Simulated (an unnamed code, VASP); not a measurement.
**TiO: VASP beside the unnamed code**

```
Ti O
1.0
     2.96913    0.00000    0.00000
    -1.48456    2.57134    0.00000
     0.00000    0.00000    3.17161
Ti O
1 1
Direct
  0.66667 0.33333 0.00000
  0.00000 0.00000 0.50000
```

Change from the starting cell: volume scaled by 0.94.

Alike in both runs: task single point; functional PBEsol; k mesh 10 × 10 × 8; occupations fermi-dirac, width 0.05 eV; no spin polarisation.

|  | VASP | unnamed code |
| --- | --- | --- |
| version | VASP 6.6.1 | unnamed code |
| potentials or method | VASP PAW PBE potentials, release 64 (Ti_sv, O) | unnamed-code PAW |
| plane-wave cutoff (eV) | 520 | 420 |
| valence electrons in the cell | 18 | 18 |

```tsv
	VASP	unnamed code	unnamed code less VASP
gap on the k mesh at the Fermi level (eV)	none	none	-
pressure (GPa)	-37.1	-37.3	-0.20
largest component of the traceless stress (GPa)	14.43	14.41	-0.025
```

A gap of «none» marks a metal or a gap that the smearing closes.

Caveats: semilocal functionals often make such compounds metallic where correlation or magnetic order opens a gap, which also shifts bond lengths; the cell as given lies far from equilibrium (VASP); the potentials were made for another functional, which shifts forces and pressure (VASP); the pressure holds a Pulay correction of +0.6 GPa for the finite cutoff (unnamed code); the PAW data sets come from PBE, with cores solved anew for the run's functional, which leaves a small shift of forces and pressure (unnamed code).

Cost of the runs:

- unnamed code: 1.9 s of wall time on 1 thread of an Intel Xeon at 2.3 GHz, started by `dft run input.yaml --threads 1 --pin off --max-ram 3584MiB --backend cpu --events-out ev --progress --plain --runs-dir out`.

Each run was timed once on a shared host, so it is rough. A run may also have computed things that aren't shown. The unnamed code was a development build.
